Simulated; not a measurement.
The calculation used an electronic-structure code, DFT PBE, scalar-relativistic, plane waves, PAW.

Structure of BaAu$_{5}$:

```yaml
crystal:
  lattice:
    - [5.85371, 0.00000, 0.00000]
    - [-2.92686, 5.06946, 0.00000]
    - [0.00000, 0.00000, 4.60785]
  atoms:
    - { symbol: Ba, position: [0.00000, 0.00000, 0.00000] }
    - { symbol: Au, position: [0.33333, 0.66667, 0.00000] }
    - { symbol: Au, position: [0.66667, 0.33333, 0.00000] }
    - { symbol: Au, position: [0.50000, 0.00000, 0.50000] }
    - { symbol: Au, position: [0.50000, 0.50000, 0.50000] }
    - { symbol: Au, position: [0.00000, 0.50000, 0.50000] }
```

Plane waves to 420 eV, a k mesh through Γ of 9×9×8 on the computed 6-atom cell and Gaussian smearing (0.10 eV); no spin polarisation.

Levels along Γ–M–K–Γ–A–L–H–A | L–M | H–K, in eV from the Fermi level, sorted by energy at each point. Points in fractions of the primitive reciprocal vectors: Γ (0.000 0.000 0.000), M (0.500 0.000 0.000), K (0.333 0.333 0.000), A (0.000 0.000 0.500), L (0.500 0.000 0.500), H (0.333 0.333 0.500).
```
point k (1/Å, with 2π) band 50  band 51  band 52  band 53  band 54  band 55  band 56
    Γ             0.000    -1.89    -1.53     0.26     0.26     0.67     1.65     1.65
    -             0.088    -1.89    -1.67     0.21     0.39     0.73     1.34     1.74
    -             0.177    -1.96    -1.89     0.10     0.45     0.90     1.29     1.96
    -             0.266    -2.28    -1.90     0.00     0.17     1.11     1.60     2.20
    -             0.354    -2.57    -1.90    -0.14    -0.06     1.33     1.89     2.42
    -             0.443    -2.80    -1.90    -0.40    -0.09     1.53     2.09     2.60
    -             0.531    -2.97    -1.90    -0.56    -0.10     1.67     2.22     2.71
    M             0.620    -3.08    -1.90    -0.61    -0.10     1.72     2.27     2.75
    -             0.671    -3.05    -1.90    -0.79     0.07     1.74     2.26     2.69
    -             0.722    -3.02    -1.90    -1.10     0.37     1.79     2.21     2.56
    -             0.773    -2.98    -1.90    -1.42     0.66     1.89     2.12     2.40
    -             0.824    -2.94    -1.91    -1.72     0.94     2.01     2.02     2.25
    -             0.875    -2.91    -1.97    -1.91     1.19     1.91     2.10     2.16
    -             0.926    -2.90    -2.14    -1.91     1.41     1.82     1.97     2.34
    K             0.978    -2.93    -2.20    -1.91     1.50     1.84     1.84     2.54
    -             1.080    -2.82    -2.02    -1.91     1.36     1.64     2.16     2.22
    -             1.182    -2.68    -1.90    -1.64     1.20     1.46     1.82     2.59
    -             1.284    -2.51    -1.90    -1.15     1.08     1.28     1.51     2.68
    -             1.386    -2.30    -1.90    -0.61     1.02     1.07     1.23     2.53
    -             1.489    -2.03    -1.90    -0.13     0.78     0.96     1.07     2.20
    -             1.591    -1.89    -1.70     0.17     0.44     0.75     1.29     1.78
    Γ             1.693    -1.89    -1.53     0.26     0.26     0.67     1.65     1.65
    -             1.790    -1.97    -1.51     0.15     0.25     0.25     1.59     1.59
    -             1.888    -2.06    -1.44    -0.74     0.23     0.23     1.43     1.43
    -             1.985    -2.06    -1.69    -1.30     0.18     0.18     1.22     1.22
    -             2.083    -2.57    -2.06    -1.08     0.12     0.12     1.01     1.01
    -             2.180    -2.32    -2.06    -0.76     0.03     0.03     0.82     0.82
    -             2.277    -2.11    -2.06    -0.42    -0.06    -0.06     0.69     0.69
    A             2.375    -2.03    -2.03    -0.26    -0.10    -0.10     0.65     0.65
    -             2.463    -2.07    -2.03    -0.43    -0.13    -0.04     0.67     0.68
    -             2.552    -2.22    -2.04    -0.84    -0.22     0.14     0.77     0.79
    -             2.640    -2.48    -2.04    -1.28    -0.36     0.41     0.88     1.00
    -             2.729    -2.49    -2.04    -1.63    -0.56     0.74     0.97     1.25
    -             2.817    -2.28    -2.04    -1.91    -0.79     1.04     1.09     1.51
    -             2.906    -2.12    -2.06    -2.05    -1.03     1.07     1.40     1.70
    L             2.995    -2.22    -2.05    -1.95    -1.16     1.09     1.53     1.77
    -             3.046    -2.24    -2.06    -1.93    -1.16     1.02     1.45     1.87
    -             3.097    -2.31    -2.10    -1.86    -1.15     0.88     1.25     2.09
    -             3.148    -2.43    -2.15    -1.78    -1.13     0.75     0.99     2.35
    -             3.199    -2.58    -2.21    -1.67    -1.12     0.65     0.72     2.63
    -             3.250    -2.59    -2.29    -1.55    -1.13     0.50     0.59     2.92
    -             3.301    -2.52    -2.37    -1.42    -1.18     0.36     0.55     3.20
    H             3.352    -2.45    -2.45    -1.28    -1.28     0.31     0.54     3.49
    -             3.455    -2.54    -2.29    -1.62    -1.02     0.44     0.57     2.92
    -             3.557    -2.46    -2.09    -1.99    -0.78     0.63     0.63     2.35
    -             3.659    -2.33    -2.31    -1.83    -0.56     0.64     0.68     1.82
    -             3.761    -2.29    -2.21    -1.46    -0.38     0.45     0.70     1.35
    -             3.864    -2.15    -2.11    -0.98    -0.24     0.20     0.69     0.96
    -             3.966    -2.07    -2.05    -0.49    -0.14    -0.02     0.66     0.71
    A             4.068    -2.03    -2.03    -0.26    -0.10    -0.10     0.65     0.65
    L             4.068    -2.22    -2.05    -1.95    -1.16     1.09     1.53     1.77
    -             4.165    -2.38    -2.07    -1.68    -0.85     0.84     1.58     1.82
    -             4.263    -2.63    -2.16    -1.14    -0.22     0.51     1.14     2.27
    -             4.360    -2.55    -2.30    -0.52     0.25     0.54     0.66     2.72
    -             4.457    -2.50    -2.31     0.08     0.15     0.16     1.38     2.94
    -             4.555    -2.74    -2.10    -0.24    -0.03     0.82     2.09     2.91
    -             4.652    -2.97    -1.95    -0.51    -0.08     1.42     2.28     2.79
    M             4.750    -3.08    -1.90    -0.61    -0.10     1.72     2.27     2.75
    H             4.750    -2.45    -2.45    -1.28    -1.28     0.31     0.54     3.49
    -             4.847    -2.55    -2.55    -1.05    -1.05    -0.16     0.98     3.35
    -             4.944    -2.73    -2.73    -0.73    -0.52    -0.52     1.42     3.11
    -             5.042    -2.76    -2.54    -1.26     0.13     0.13     1.66     2.86
    -             5.139    -2.77    -2.29    -1.71     0.81     0.81     1.69     2.63
    -             5.237    -2.90    -2.08    -2.02     1.41     1.41     1.61     2.46
    -             5.334    -2.94    -2.16    -1.95     1.53     1.77     1.77     2.46
    K             5.431    -2.93    -2.20    -1.91     1.50     1.84     1.84     2.54
```

Spin-orbit coupling is left out, which matters for the bands of heavy elements.

A run of the PBE single point behind this (6 atoms in its input) took 2.8 min on one thread of Intel Xeon Platinum 8375C (Ice Lake). The command was `dft run input.yaml --threads 1 --pin off --max-ram 2560MiB --backend cpu --events-out ev --progress --plain --runs-dir out`. The host was shared, and the program was a development build.
